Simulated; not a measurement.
Runs of the program on Sn2Ir. The structure is cubic, space group Fm-3m (No. 225). The conventional cell has a = 6.338 Å, b = 6.338 Å, c = 6.338 Å, α = 90.00°, β = 90.00°, γ = 90.00°. Around Ir (site symmetry m-3m) lie 8 Sn at 2.74 Å. Sn (site symmetry -43m) has 4 Ir at 2.74 Å as nearest neighbours.

```csv
level,gap on the mesh (eV),pressure (GPa),relaxed volume (Å³/atom)
r2SCAN+rVV10,none,0.0,(a)
r2SCAN+D3(BJ)-ATM,none,0.0,21.26
r2SCAN,none,0.0,21.46
r2SCAN+D3(BJ),none,0.0,21.18
r2SCAN+D4,none,0.0,21.26
```

Alike in all rows: task relaxation of cell and atoms; potentials or basis built-in PAW; no spin polarisation; cell relaxed; k mesh 7 × 7 × 7; cutoff (eV) 500; smearing fermi-dirac 0.05 eV.

Task: Fill in the values left out.

Result: (a) 21.23.

Caveats: the plane-wave basis is chosen anew once the cell has moved, so the energies of steps on either side of that aren't comparable; the PAW data sets come from PBE, with cores solved anew for the run's functional, which leaves a small shift of forces and pressure; pairwise dispersion overbinds metals, which lowers pressure and volume (some runs); the dispersion damping was fitted for another functional or another form of the correction (some runs).

A k mesh can miss the band edges, and the runs leave out spin-orbit coupling on Ir, Sn.

A gap of «none» marks a metal or a gap under the smearing width.

Timing: 5 timed runs behind this (inputs of 3 atoms) needed 14 to 22 s of wall time each (median 14 s), on 2 threads of Arm Neoverse V1. Of these: r2SCAN+D3(BJ) cell relaxation, 14 s; r2SCAN+D4 cell relaxation, 14 s; r2SCAN cell relaxation, 19 s. The times give a sense of scale, and aren't a controlled comparison. The hosts were shared, so the times are rough. The program was a development build.
